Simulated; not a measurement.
Debugging a calculation of SnAu₅

Intended: SnAu₅, r2SCAN, plane waves and PAW. The input:

```yaml
crystal:
  lattice:
    - [2.5459997064, 1.4699336158, 4.77767]
    - [-2.5459997064, 1.4699336158, 4.77767]
    - [0.0, -2.9398672317, 4.77767]
  atoms:
    - { symbol: Sn, position: [0.0, 0.0, 0.0] }
    - { symbol: Au, position: [0.6693, 0.6693, 0.6693] }
    - { symbol: Au, position: [0.3307, 0.3307, 0.3307] }
    - { symbol: Au, position: [0.5, 0.17365, 0.82635] }
    - { symbol: Au, position: [0.82635, 0.5, 0.17365] }
    - { symbol: Au, position: [0.17365, 0.82635, 0.5] }
basis:
  ecutwfc: 500
kpoints:
  mp_grid: { grid: [1, 1, 1] }
hamiltonian:
  xc: r2scan
scf:
  occupations: { method: gaussian, width: 0.1 }
output:
  forces: true
  stress: true
  eigenvalues: true
```

Command:

```bash
dft run input.yaml --threads 1 --pin off --max-ram 2560MiB --backend cpu --events-out ev --progress --plain --runs-dir out
```

From the log (HF is the Harris–Foulkes energy, dr2 the density residual in eV):

```text
Pseudopotential: Sn, paw, valence charge 14, recommended cutoff 500 eV (meta_gga)
Pseudopotential: Au, paw, valence charge 19, recommended cutoff 500 eV (meta_gga)
Crystal: 6 atoms, lattice volume = 107.281 Å³
Basis set: ecut = 500 eV, 2711 PW (Γ), exchange–correlation on 180×180×180 points (64 copies of the dense FFT grid, shifted against one another)
Bands: 66, of which v1, the nominal top of the filled ones, is band 55 counted from 1 (54 counted from 0)
Symmetry: 6 space group operations
Space group: R32 (ITA 155), of the structure as read, at distance tolerance 4.8e-5 Å
k-points: 1
PAW frozen core: Sn, regenerated for the run's functional (the file was generated under x = pbe(κ = 0.804, μ = 0.2195), c = pbe(β = 0.0667))
PAW frozen core: Au, regenerated for the run's functional (the file was generated under x = pbe(κ = 0.804, μ = 0.2195), c = pbe(β = 0.0667))
Initial density: superposition of atomic densities, corrected by the library's trained network
SCF iter   1: HF=-71845.376975 eV  Δρ=3.28e-2  dr2=1.85e0  dr2_τ=7.74e-2
SCF iter   2: HF=-71845.203573 eV  Δρ=1.91e-2  dr2=4.76e-1  dr2_τ=1.16e-2
SCF iter   3: HF=-71845.187560 eV  Δρ=4.68e-3  dr2=3.32e-2  dr2_τ=3.16e-3
SCF iter   4: HF=-71845.190195 eV  Δρ=1.40e-3  dr2=2.05e-3  dr2_τ=2.81e-4
SCF iter   5: HF=-71845.190865 eV  Δρ=5.21e-4  dr2=3.58e-4  dr2_τ=6.33e-5
SCF iter   6: HF=-71845.190843 eV  Δρ=1.37e-4  dr2=2.80e-5  dr2_τ=1.73e-6
SCF iter   7: HF=-71845.190999 eV  Δρ=2.77e-5  dr2=7.30e-7  dr2_τ=5.65e-8
SCF iter   8: F=-71845.190999 eV  HF=-71845.190999 eV  Δρ=6.33e-6  dr2=6.29e-8  dr2_τ=3.35e-9
SCF 1 converged in 8 iterations: F = -71845.190999 eV  dr2 = 6.29e-8
SCF converged after 8 iterations
Free energy (F): -71845.190999 eV
E sigma→0 (E₀):  -71845.146058 eV
Entropy (-TS):   -0.089881 eV (-14.980 meV/atom)
Fermi energy:    20.565458 eV
--- Forces (eV/Å), atoms counted from 1 ---
  atom   1  Sn    -0.00000000     0.00000000    -0.00000000
  atom   2  Au    -0.00000000     0.00000000    -0.18108486
  atom   3  Au    -0.00000000    -0.00000000     0.18108486
  atom   4  Au    -0.46822309     0.81098619     0.00000000
  atom   5  Au    -0.46822309    -0.81098619    -0.00000000
  atom   6  Au     0.93644618     0.00000000     0.00000000
--- Stress (GPa, compression-positive) ---
       18.745042       0.000000       0.000000
        0.000000      18.745042       0.000000
        0.000000       0.000000      10.235405
  P = ⅓ Tr σ = 15.9085 GPa (159.085 kbar)
```

Question: The run finished without an error. What is wrong all the same?

Answer: The fault is one k-point for a metal. One point can't sample a Fermi surface. The cure is a converged mesh.

Fix:

```diff
 kpoints:
-  mp_grid: { grid: [1, 1, 1] }
+  mp_grid: { grid: [12, 12, 12] }
```

Result of the mended run: no gap, a largest force of 0.107 eV/Å. The faulty run's energy lay 1.84 eV per atom higher.

Time of the mended run: 9.6 min on 1 thread of AMD EPYC (Zen 3), on a shared host, peak memory 1.5 GiB.